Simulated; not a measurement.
A surface is cut from this relaxed crystal of MnAl:

```cif
data_structure
_symmetry_space_group_name_H-M 'P4/mmm'
_symmetry_Int_Tables_number 123
_cell_length_a 2.7521
_cell_length_b 2.7521
_cell_length_c 3.4887
_cell_angle_alpha 90.000
_cell_angle_beta 90.000
_cell_angle_gamma 90.000
_cell_volume 26.42
loop_
_atom_site_label
_atom_site_type_symbol
_atom_site_symmetry_multiplicity
_atom_site_Wyckoff_symbol
_atom_site_fract_x
_atom_site_fract_y
_atom_site_fract_z
_atom_site_occupancy
Mn1 Mn 1 d 0.50000 0.50000 0.50000 1
Al1 Al 1 a 0.00000 0.00000 0.00000 1
```

Miller indices refer to the conventional cell of P4/mmm (No. 123), a = 2.752 Å, b = 2.752 Å, c = 3.489 Å, α = 90.00°, β = 90.00°, γ = 90.00°.

The (001) slab of 8 planes, 12.2 Å thick with 15 Å of vacuum as cut; outer planes Al (top) and Mn (bottom).

Method: DFT PBE, scalar-relativistic, plane waves, PAW. Cutoff 420 eV; k points 13×13×1 on the computed 8-atom cell (Γ-centred); Gaussian smearing, width 0.10 eV; collinear spin from starting moments 2.56 0 2.56 0 2.56 0 2.56 0 μB. A dipole correction removes the field between periodic images along c.

Results for the relaxed slab:

| Property | Result |
| --- | --- |
| Surface energy (mean of both faces) | 2.16 J/m² |
| Work function | 4.22 eV (top), 3.70 eV (bottom) |
| Dipole of the slab along +c, per cell | -0.02 e·Å |
| Sequence of site moments over 0.05 μB in size, bottom to top | Mn 3.39, Al -0.09, Mn 2.27, Al -0.06, Mn 2.32, Al -0.07, Mn 2.28 μB |

Relaxation lowers the energy by 0.013 J/m² a face; the largest move is 0.043 Å.

```csv
plane (bottom to top),atoms,"spacing to next, bulk (Å)",relaxed (Å),change (%)
1,Mn,1.744,1.783,+2.2
2,Al,1.744,1.727,-1.0
3,Mn,1.744,1.741,-0.2
4,Al,1.744,1.746,+0.1
5,Mn,1.744,1.742,-0.1
6,Al,1.744,1.764,+1.2
7,Mn,1.744,1.679,-3.7
8,Al,,,
```

Only parallel moments were tried here.

Wall times, where recorded: PBE single point (2 runs, 2 to 8 atoms), 8.6 to 85 s each; PBE cell relaxation (2 atoms), 2.3 min; PBE relaxation (8 atoms), 2.5 min. They ran on one thread (processor not recorded). Launch command of the longest: `dft run input.yaml --threads 1 --pin off --max-ram 3072MiB --backend cpu --events-out ev --progress --plain --runs-dir out`. Each time covers all that its run computed. The program was a development build.
